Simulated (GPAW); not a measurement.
## TaAl3: single point with PBE

The system is TaAl3.

```xyz
4
Lattice="-1.9206 1.9206 4.2701 1.9206 -1.9206 4.2701 1.9206 1.9206 -4.2701" Properties=species:S:1:pos:R:3 pbc="T T T"
Ta    0.0000    0.0000    4.2701
Al    1.9206    0.0000    2.1351
Al    0.0000    1.9206    2.1351
Al    0.0000    0.0000    0.0000
```

```json
{"Program": "GPAW 26.7.0", "Task": "single point", "Functional": "PBE", "Potentials or basis": "GPAW PAW data sets (gpaw-data 1.2.1)", "Cutoff": "600 eV", "Basis": "pw", "k mesh": "10 × 10 × 10", "Occupations": "gaussian, width 0.1 eV", "Spin": "no spin polarisation", "Maxiter": "150"}
```

```
Pressure               : 2.0 GPa
Band gap on the k mesh : none (metal or under the smearing width)
```

Stress tensor (GPa, compression positive):
```
2.13 0.00 0.00
0.00 2.13 0.00
0.00 0.00 1.74
```

Levels at points of the mesh, in eV from the Fermi level:
```
           k point  band 9  band 10  band 11  band 12  band 13  band 14
(0.00, 0.00, 0.00)   -2.24    -2.24     0.16     1.27     1.27     1.71
(0.50, 0.00, 0.50)   -2.27    -1.33    -0.32     1.59     1.61     2.53
(0.50, 0.50, 0.00)   -3.41    -3.10    -2.15     1.13     2.08     2.41
(0.50, 0.50, 0.50)   -1.39    -1.29    -0.04    -0.04     0.36     2.90
```

It took 110 s on 1 thread of Arm Neoverse V2, on a shared host, peak memory 0.29 GiB.

The run has no spin-orbit coupling, so splittings on Ta are missing.
